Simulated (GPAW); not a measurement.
# ZnS (F-43m) in GPAW: notebook

The runs below take ZnS through band structure, with PBE, GLLB-SC.

Everything below comes from runs of GPAW 26.7.0. Logs are shortened: lines on timing, memory, paths and dates and some standing lists are left out, and cuts for length are marked. The log counts tension as positive stress, the text compression.

**What was measured.**

From “Electronic, vibrational, and thermodynamic properties of ZnS (zincblende and rocksalt structure)”, 2009, arxiv:0911.5022, for a bulk crystal of ZnS at 19 K: band gap 3.85 eV (direct).

The results are compared with them further down.

### Step 1. The structure

Symmetry: F-43m, No. 216, cubic system. Conventional cell: a = 5.404 Å, b = 5.404 Å, c = 5.404 Å, α = 90.00°, β = 90.00°, γ = 90.00°. Around Zn (site symmetry -43m) lie 4 S at 2.34 Å. S (site symmetry -43m) is surrounded by 4 Zn at 2.34 Å.

### Step 2. Band structure, PBE

Contents of run.py:

```python
from ase import Atoms
from ase.dft.bandgap import bandgap
from ase.io import write
from gpaw import GPAW

atoms = Atoms(['Zn', 'S'],
              cell=[[0.0, 2.702, 2.702],
                    [2.702, 0.0, 2.702],
                    [2.702, 2.702, 0.0]],
              scaled_positions=[[0.75, 0.75, 0.75],
                                [0.0, 0.0, 0.0]],
              pbc=True)

calc = GPAW(mode='lcao',
            h=0.16,
            basis='dzp',
            xc='PBE',
            kpts={'size': (7, 7, 7), 'gamma': True},
            occupations={'name': 'fermi-dirac', 'width': 0.05},
            convergence={'density': 1e-05, 'energy': 1e-05},
            maxiter=150,
            txt='gpaw.txt')
atoms.calc = calc
energy = atoms.get_potential_energy()
forces = atoms.get_forces()
calc.write('gs.gpw')
write('result.traj', atoms)
print(f'Energy: {energy:.6f} eV')
print('Forces (eV/A):')
print(forces.round(4))
print('Fermi level:', round(calc.get_fermi_level(), 4), 'eV')
print(f'Gap: {bandgap(calc)[0]:.4f} eV, direct: {bandgap(calc, direct=True)[0]:.4f} eV')

path = atoms.cell.bandpath('GXWKGLUWLK,UX', npoints=100, eps=1e-4)
bs_calc = calc.fixed_density(kpts=path, symmetry='off', txt='bands.txt')
bs = bs_calc.band_structure()
bs.write('bs.json')
print(f'Gap on the path: {bandgap(bs_calc)[0]:.4f} eV')
```

Potentials or basis: GPAW PAW data sets (gpaw-data 1.2.1), lcao:dzp.

On the command line:

```sh
$ OMP_NUM_THREADS=1 python run.py
```

gpaw.txt:

```text
__  _  _
 | _ |_)|_||  |
 |__||  | ||/\| - 26.7.0

Input parameters:
  mode=LCAO(),
  basis={'default': 'dzp'},
  convergence={'density': 1e-05, 'energy': 1e-05},
  h=0.16,
  kpts=MonkhorstPack(size=(7, 7, 7), gamma=True),
  maxiter=150,
  occupations=Occupations(name='fermi-dirac', width=0.05),
  xc=XC(name='PBE')

                    Zn

       S

Atoms  # Å, Bohr magnetons
|   | symbol |        x |        y |        z |    initial magnetic moments |
|---|--------|----------|----------|----------|-----------------------------|
| 0 |     Zn | 4.053000 | 4.053000 | 4.053000 | ( 0.0000,  0.0000,  0.0000) |
| 1 |      S | 0.000000 | 0.000000 | 0.000000 | ( 0.0000,  0.0000,  0.0000) |

Unit cell  # Å
| periodic |        x |        y |        z |  lengths |    angles |
|----------|----------|----------|----------|----------|-----------|
|      yes | 0.000000 | 2.702000 | 2.702000 | 3.821205 | 60.000000 |
|      yes | 2.702000 | 0.000000 | 2.702000 | 3.821205 | 60.000000 |
|      yes | 2.702000 | 2.702000 | 0.000000 | 3.821205 | 60.000000 |

Number of symmetries: 24
Symmetry operations  # r_c * U_cc + t_c -> r_c
|    | kind |            matrix            |
|----|------|------------------------------|
|  0 |  E   |  1, 0, 0,  0, 1, 0,  0, 0, 1 |
|  1 |  σ   |  1, 0, 0,  0, 0, 1,  0, 1, 0 |
|  2 |  σ   |  1, 0,-1,  0, 1,-1,  0, 0,-1 |
|  3 |  C3  |  1, 0,-1,  0, 0,-1,  0, 1,-1 |
|  4 |  C3  |  1,-1, 0,  0,-1, 1,  0,-1, 0 |
|  5 |  σ   |  1,-1, 0,  0,-1, 0,  0,-1, 1 |
|  6 |  σ   |  0, 1, 0,  1, 0, 0,  0, 0, 1 |
|  7 |  C3  |  0, 1, 0,  0, 0, 1,  1, 0, 0 |
|  8 |  C2  |  0, 1,-1,  1, 0,-1,  0, 0,-1 |
|  9 |  S4  |  0, 1,-1,  0, 0,-1,  1, 0,-1 |
| 10 |  C3  |  0, 0, 1,  1, 0, 0,  0, 1, 0 |
| 11 |  σ   |  0, 0, 1,  0, 1, 0,  1, 0, 0 |
| 12 |  S4  |  0, 0,-1,  1, 0,-1,  0, 1,-1 |
| 13 |  C3  |  0, 0,-1,  0, 1,-1,  1, 0,-1 |
| 14 |  S4  |  0,-1, 1,  1,-1, 0,  0,-1, 0 |
| 15 |  C2  |  0,-1, 1,  0,-1, 0,  1,-1, 0 |
| 16 |  C3  |  0,-1, 0,  1,-1, 0,  0,-1, 1 |
| 17 |  S4  |  0,-1, 0,  0,-1, 1,  1,-1, 0 |
| 18 |  S4  | -1, 1, 0, -1, 0, 1, -1, 0, 0 |
| 19 |  C3  | -1, 1, 0, -1, 0, 0, -1, 0, 1 |
| 20 |  C3  | -1, 0, 1, -1, 1, 0, -1, 0, 0 |
| 21 |  S4  | -1, 0, 1, -1, 0, 0, -1, 1, 0 |
| 22 |  σ   | -1, 0, 0, -1, 1, 0, -1, 0, 1 |
| 23 |  C2  | -1, 0, 0, -1, 0, 1, -1, 1, 0 |

BZ-sampling:
  Number of BZ points: 343
  Number of IBZ points: 20

  Monkhorst-Pack size: [7, 7, 7]
  Monkhorst-Pack shift: [0, 0, 0]

K-points  # in reciprocal-cell coordinates
|     |                                coordinates |     weight |
|-----|--------------------------------------------|------------|
|   0 | (  0.00000000,   0.00000000,   0.00000000) | 0.00291545 |
|   1 | (  0.14285714,   0.14285714,   0.00000000) | 0.01749271 |
|   2 | (  0.14285714,   0.14285714,   0.14285714) | 0.02332362 |
|   3 | (  0.28571429,   0.14285714,   0.14285714) | 0.03498542 |
|   4 | (  0.28571429,   0.28571429,   0.00000000) | 0.01749271 |
|   5 | (  0.28571429,   0.28571429,   0.14285714) | 0.06997085 |
|   6 | (  0.28571429,   0.28571429,   0.28571429) | 0.02332362 |
|   7 | (  0.42857143,  -0.28571429,  -0.28571429) | 0.03498542 |
|   8 | (  0.42857143,   0.28571429,  -0.42857143) | 0.13994169 |
|   9 | (  0.42857143,   0.28571429,  -0.28571429) | 0.06997085 |
| ... |                                            |            |
|  19 | (  0.42857143,   0.42857143,   0.42857143) | 0.02332362 |

basis functions: 34
Spin-components: 1 (collinear spins)
Bands:           13
Projectors:      11
Spin-degeneracy: 2
Datatype:        <class 'complex'>

Parallelization:
  kpt:    1
  domain: 1
  band:   1

Density:
  Valence electrons: 18.0
  Components: 1
  Grid points: [20 20 20]
  Charge: 0.0  # |e|

Potential:
  Grid points: [20 20 20]

species:
  Zn:
    name:    Zinc
    Z:       30.0
    valence: 12
    core:    18
    charge:  0.0  # [|e|]
    compensation charges:
      type: gauss
      rc: 0.37  # [Å]
      lmax: 2
    cutoffs:
      filter: 2.14  # [Å]
      core: 2.28  # [Å]
    projectors
    | kind |    occ | energy [eV] | rcut [Å] |
    |------|--------|-------------|----------|
    |   4s |  2.000 |      -5.977 |    1.286 |
    |   4p |  0.000 |      -1.117 |    1.270 |
    |   3d | 10.000 |     -10.142 |    1.180 |
    |    s |        |      21.234 |    1.286 |
    |    p |        |      26.095 |    1.270 |
    |    d |        |      17.070 |    1.180 |

    LCAO basis set for Zn:
      Name: dzp
      File: <dir>
      Number of radial functions: 7
      Number of spherical harmonics: 21
        l=0, rc=8.1562 Bohr: 4s-sz confined orbital
        l=1, rc=12.4062 Bohr: 4p-sz confined orbital
        l=2, rc=4.3594 Bohr: 3d-sz confined orbital
        l=0, rc=4.7188 Bohr: 4s-dz split-valence wave
        l=1, rc=7.4844 Bohr: 4p-dz split-valence wave
        l=2, rc=2.8125 Bohr: 3d-dz split-valence wave
        l=1, rc=8.1562 Bohr: p-type Gaussian polarization
      Number of RI-basis functions 0

  S:
    name:    Sulfur
    Z:       16.0
    valence: 6
    core:    10
    charge:  0.0  # [|e|]
    compensation charges:
      type: gauss
      rc: 0.24  # [Å]
      lmax: 2
    cutoffs:
      filter: 1.77  # [Å]
      core: 1.66  # [Å]
    projectors
    | kind |    occ | energy [eV] | rcut [Å] |
    |------|--------|-------------|----------|
    |   3s |  2.000 |     -17.254 |    0.974 |
    |   3p |  4.000 |      -7.008 |    0.979 |
    |    s |        |       9.957 |    0.974 |
    |    p |        |      20.203 |    0.979 |
    |    d |        |       0.000 |    0.900 |

    LCAO basis set for S:
      Name: dzp
      File: <dir>
      Number of radial functions: 5
      Number of spherical harmonics: 13
        l=0, rc=5.5156 Bohr: 3s-sz confined orbital
        l=1, rc=6.9375 Bohr: 3p-sz confined orbital
        l=0, rc=3.0469 Bohr: 3s-dz split-valence wave
        l=1, rc=3.9375 Bohr: 3p-dz split-valence wave
        l=2, rc=6.9375 Bohr: d-type Gaussian polarization
      Number of RI-basis functions 0

Reference energy: -59718.946550  # eV

eigensolver:
  <gpaw.new.lcao.eigensolver.LCAOEigensolver object>
density mixing:
  MSR1-Mixer
  Pratt-step length: 0.05
  Maximum mixing coefficient: 0.75
  Old densities: 10
  SVD Regularization: 0.005
  Good broyden scale: 1.0
  Trust region scale: 1.0
  Backstep threshold: 4.0
  History deletion threshold: 6.0
  Fourier metric: weight=20.0, sigma=0.015

occupation numbers:
  Fermi-Dirac:
    width: 0.0500  # eV

FastPoissonSolver using
    Stencil: 12*3+1=37 point O(h^6) finite-difference Laplacian
    FFT axes: [np.int64(0), np.int64(1), np.int64(2)]
    FST axes: []

xc functional:
  name: PBE with 2 nearest neighbor stencil
interpolation: tri-quintic # 5. degree polynomial

                    Zn

       S

Atoms  # Å, Bohr magnetons
|   | symbol |        x |        y |        z |    initial magnetic moments |
|---|--------|----------|----------|----------|-----------------------------|
| 0 |     Zn | 4.053000 | 4.053000 | 4.053000 | ( 0.0000,  0.0000,  0.0000) |
| 1 |      S | 0.000000 | 0.000000 | 0.000000 | ( 0.0000,  0.0000,  0.0000) |

Unit cell  # Å
| periodic |        x |        y |        z |  lengths |    angles |
|----------|----------|----------|----------|----------|-----------|
|      yes | 0.000000 | 2.702000 | 2.702000 | 3.821205 | 60.000000 |
|      yes | 2.702000 | 0.000000 | 2.702000 | 3.821205 | 60.000000 |
|      yes | 2.702000 | 2.702000 | 0.000000 | 3.821205 | 60.000000 |

Number of symmetries: 24
Symmetry operations  # r_c * U_cc + t_c -> r_c
|    | kind |            matrix            |
|----|------|------------------------------|
|  0 |  E   |  1, 0, 0,  0, 1, 0,  0, 0, 1 |
|  1 |  σ   |  1, 0, 0,  0, 0, 1,  0, 1, 0 |
|  2 |  σ   |  1, 0,-1,  0, 1,-1,  0, 0,-1 |
|  3 |  C3  |  1, 0,-1,  0, 0,-1,  0, 1,-1 |
|  4 |  C3  |  1,-1, 0,  0,-1, 1,  0,-1, 0 |
|  5 |  σ   |  1,-1, 0,  0,-1, 0,  0,-1, 1 |
|  6 |  σ   |  0, 1, 0,  1, 0, 0,  0, 0, 1 |
|  7 |  C3  |  0, 1, 0,  0, 0, 1,  1, 0, 0 |
|  8 |  C2  |  0, 1,-1,  1, 0,-1,  0, 0,-1 |
|  9 |  S4  |  0, 1,-1,  0, 0,-1,  1, 0,-1 |
| 10 |  C3  |  0, 0, 1,  1, 0, 0,  0, 1, 0 |
| 11 |  σ   |  0, 0, 1,  0, 1, 0,  1, 0, 0 |
| 12 |  S4  |  0, 0,-1,  1, 0,-1,  0, 1,-1 |
| 13 |  C3  |  0, 0,-1,  0, 1,-1,  1, 0,-1 |
| 14 |  S4  |  0,-1, 1,  1,-1, 0,  0,-1, 0 |
| 15 |  C2  |  0,-1, 1,  0,-1, 0,  1,-1, 0 |
| 16 |  C3  |  0,-1, 0,  1,-1, 0,  0,-1, 1 |
| 17 |  S4  |  0,-1, 0,  0,-1, 1,  1,-1, 0 |
| 18 |  S4  | -1, 1, 0, -1, 0, 1, -1, 0, 0 |
| 19 |  C3  | -1, 1, 0, -1, 0, 0, -1, 0, 1 |
| 20 |  C3  | -1, 0, 1, -1, 1, 0, -1, 0, 0 |
| 21 |  S4  | -1, 0, 1, -1, 0, 0, -1, 1, 0 |
| 22 |  σ   | -1, 0, 0, -1, 1, 0, -1, 0, 1 |
| 23 |  C2  | -1, 0, 0, -1, 0, 1, -1, 1, 0 |

BZ-sampling:
  Number of BZ points: 343
  Number of IBZ points: 20

  Monkhorst-Pack size: [7, 7, 7]
  Monkhorst-Pack shift: [0, 0, 0]

K-points  # in reciprocal-cell coordinates
|     |                                coordinates |     weight |
|-----|--------------------------------------------|------------|
|   0 | (  0.00000000,   0.00000000,   0.00000000) | 0.00291545 |
|   1 | (  0.14285714,   0.14285714,   0.00000000) | 0.01749271 |
|   2 | (  0.14285714,   0.14285714,   0.14285714) | 0.02332362 |
|   3 | (  0.28571429,   0.14285714,   0.14285714) | 0.03498542 |
|   4 | (  0.28571429,   0.28571429,   0.00000000) | 0.01749271 |
|   5 | (  0.28571429,   0.28571429,   0.14285714) | 0.06997085 |
|   6 | (  0.28571429,   0.28571429,   0.28571429) | 0.02332362 |
|   7 | (  0.42857143,  -0.28571429,  -0.28571429) | 0.03498542 |
|   8 | (  0.42857143,   0.28571429,  -0.42857143) | 0.13994169 |
|   9 | (  0.42857143,   0.28571429,  -0.28571429) | 0.06997085 |
| ... |                                            |            |
|  19 | (  0.42857143,   0.42857143,   0.42857143) | 0.02332362 |

basis functions: 34
Spin-components: 1 (collinear spins)
Bands:           13
Projectors:      11
Spin-degeneracy: 2
Datatype:        <class 'complex'>

Parallelization:
  kpt:    1
  domain: 1
  band:   1

Density:
  Valence electrons: 18.0
  Components: 1
  Grid points: [20 20 20]
  Charge: 0.0  # |e|

Potential:
  Grid points: [20 20 20]

species:
  Zn:
    name:    Zinc
    Z:       30.0
    valence: 12
    core:    18
    charge:  0.0  # [|e|]
    compensation charges:
      type: gauss
      rc: 0.37  # [Å]
      lmax: 2
    cutoffs:
      filter: 2.14  # [Å]
      core: 2.28  # [Å]
    projectors
    | kind |    occ | energy [eV] | rcut [Å] |
    |------|--------|-------------|----------|
    |   4s |  2.000 |      -5.977 |    1.286 |
    |   4p |  0.000 |      -1.117 |    1.270 |
    |   3d | 10.000 |     -10.142 |    1.180 |
    |    s |        |      21.234 |    1.286 |
    |    p |        |      26.095 |    1.270 |
    |    d |        |      17.070 |    1.180 |

    LCAO basis set for Zn:
      Name: dzp
      File: <dir>
      Number of radial functions: 7
      Number of spherical harmonics: 21
        l=0, rc=8.1562 Bohr: 4s-sz confined orbital
        l=1, rc=12.4062 Bohr: 4p-sz confined orbital
        l=2, rc=4.3594 Bohr: 3d-sz confined orbital
        l=0, rc=4.7188 Bohr: 4s-dz split-valence wave
        l=1, rc=7.4844 Bohr: 4p-dz split-valence wave
        l=2, rc=2.8125 Bohr: 3d-dz split-valence wave
        l=1, rc=8.1562 Bohr: p-type Gaussian polarization
      Number of RI-basis functions 0

  S:
    name:    Sulfur
    Z:       16.0
    valence: 6
    core:    10
    charge:  0.0  # [|e|]
    compensation charges:
      type: gauss
      rc: 0.24  # [Å]
      lmax: 2
    cutoffs:
      filter: 1.77  # [Å]
      core: 1.66  # [Å]
    projectors
    | kind |    occ | energy [eV] | rcut [Å] |
    |------|--------|-------------|----------|
    |   3s |  2.000 |     -17.254 |    0.974 |
    |   3p |  4.000 |      -7.008 |    0.979 |
    |    s |        |       9.957 |    0.974 |
    |    p |        |      20.203 |    0.979 |
    |    d |        |       0.000 |    0.900 |

    LCAO basis set for S:
      Name: dzp
      File: <dir>
      Number of radial functions: 5
      Number of spherical harmonics: 13
        l=0, rc=5.5156 Bohr: 3s-sz confined orbital
        l=1, rc=6.9375 Bohr: 3p-sz confined orbital
        l=0, rc=3.0469 Bohr: 3s-dz split-valence wave
        l=1, rc=3.9375 Bohr: 3p-dz split-valence wave
        l=2, rc=6.9375 Bohr: d-type Gaussian polarization
      Number of RI-basis functions 0

Reference energy: -59718.946550  # eV

eigensolver:
  <gpaw.new.lcao.eigensolver.LCAOEigensolver object>
density mixing:
  MSR1-Mixer
  Pratt-step length: 0.05
  Maximum mixing coefficient: 0.75
  Old densities: 10
  SVD Regularization: 0.005
  Good broyden scale: 1.0
  Trust region scale: 1.0
  Backstep threshold: 4.0
  History deletion threshold: 6.0
  Fourier metric: weight=20.0, sigma=0.015

occupation numbers:
  Fermi-Dirac:
    width: 0.0500  # eV

FastPoissonSolver using
    Stencil: 12*3+1=37 point O(h^6) finite-difference Laplacian
    FFT axes: [np.int64(0), np.int64(1), np.int64(2)]
    FST axes: []

xc functional:
  name: PBE with 2 nearest neighbor stencil
interpolation: tri-quintic # 5. degree polynomial

convergence criteria:
[... 6 lines left out ...]
|iter     | |      energy | eigst |  dens |
|---------|-|-------------|-------|-------|
|iter:   1| |   -6.580317 |      c|       |
|iter:   2| |   -6.541948 |      c| -1.36 |
|iter:   3| |   -6.448012 |      c| -1.39 |
|iter:   4| |   -6.450995 |      c| -1.87 |
|iter:   5| |   -6.450765 |      c| -2.43 |
|iter:   6| |   -6.450764 |      c| -3.58 |
|iter:   7| |   -6.450764c|      c| -4.13 |
|iter:   8| |   -6.450764c|      c| -5.03c|

Converged in 8 steps
Energy contributions relative to reference atoms: (reference = -59718.946550)

Energy contributions:
  Kinetic:          10.135448
  Coulomb:          -8.097114
  Zero:              0.081163
  External:          0.000000
  Xc:               -8.570261
  Entropy:          -0.000000
  Spinorbit:         0.000000
  ----------------------------
  Free energy:      -6.450764
  Extrapolated:     -6.450764

dipole moment: (-14.561792, -14.561792, -14.561792)  # |e|*Ang

Fermi level: 4.818
Eigenvalues  # (at kpt = [0.000, 0.000, 0.000])
| band index |      eig [eV] | occ [0-2] |
|------------|---------------|-----------|
|          0 |        -9.383 |     2.000 |
|          1 |        -2.545 |     2.000 |
|          2 |        -2.545 |     2.000 |
|          3 |        -2.545 |     2.000 |
|          4 |        -2.010 |     2.000 |
|          5 |        -2.010 |     2.000 |
|          6 |         3.775 |     2.000 |
|          7 |         3.775 |     2.000 |
|          8 |         3.776 |     2.000 |
|          9 |         5.895 |     0.000 |
|         10 |        10.256 |     0.000 |
|         11 |        10.257 |     0.000 |
|         12 |        10.257 |     0.000 |

Gap: 2.119 eV
Transition (v -> c):
  (s=0, k=0, n=8, [0.00, 0.00, 0.00]) -> (s=0, k=0, n=9, [0.00, 0.00, 0.00])
No difference between direct/indirect transitions

Forces  # eV/Ang
|        x |       y |        z |
|----------|---------|----------|
|  0.00000 | 0.00000 | -0.00000 |  # Zn   0
| -0.00000 | 0.00000 | -0.00000 |  # S    1

# Writing to gs.gpw (mode='')
```

Wall time 63 s (1 thread of Arm Neoverse V2, shared host); peak memory 0.24 GiB.

What came out:

| Property | Result |
| --- | --- |
| Free energy | -6.4508 eV |
| Band gap on the k mesh | 2.12 eV, direct |
| Band gap along the path | 2.12 eV, direct |

Levels at the corners of the path, in eV from the valence-band top:
| point | band 7 | band 8 | band 9 | band 10 | band 11 | band 12 |
| --- | --- | --- | --- | --- | --- | --- |
| Γ | 0.00 | 0.00 | 0.00 | 2.12 | 6.48 | 6.48 |
| X | -4.56 | -2.23 | -2.23 | 3.54 | 4.40 | 11.61 |
| W | -4.59 | -2.76 | -2.73 | 5.77 | 6.24 | 8.06 |
| K | -4.62 | -3.12 | -1.81 | 4.25 | 6.08 | 9.75 |
| Γ | 0.00 | 0.00 | 0.00 | 2.12 | 6.48 | 6.48 |
| L | -5.31 | -0.87 | -0.87 | 3.35 | 7.15 | 7.15 |
| U | -4.62 | -3.12 | -1.81 | 4.25 | 6.08 | 9.75 |
| W | -4.59 | -2.76 | -2.73 | 5.77 | 6.24 | 8.06 |
| L | -5.31 | -0.87 | -0.87 | 3.35 | 7.15 | 7.15 |
| K | -4.62 | -3.12 | -1.81 | 4.25 | 6.08 | 9.75 |
| U | -4.62 | -3.12 | -1.81 | 4.25 | 6.08 | 9.75 |
| X | -4.56 | -2.23 | -2.23 | 3.54 | 4.40 | 11.61 |

Caveat: the real-space grid adds noise to forces; the basis of atomic orbitals isn't converged, which shifts pressures, moduli and gaps.

(Continued in part 2 of 2.)
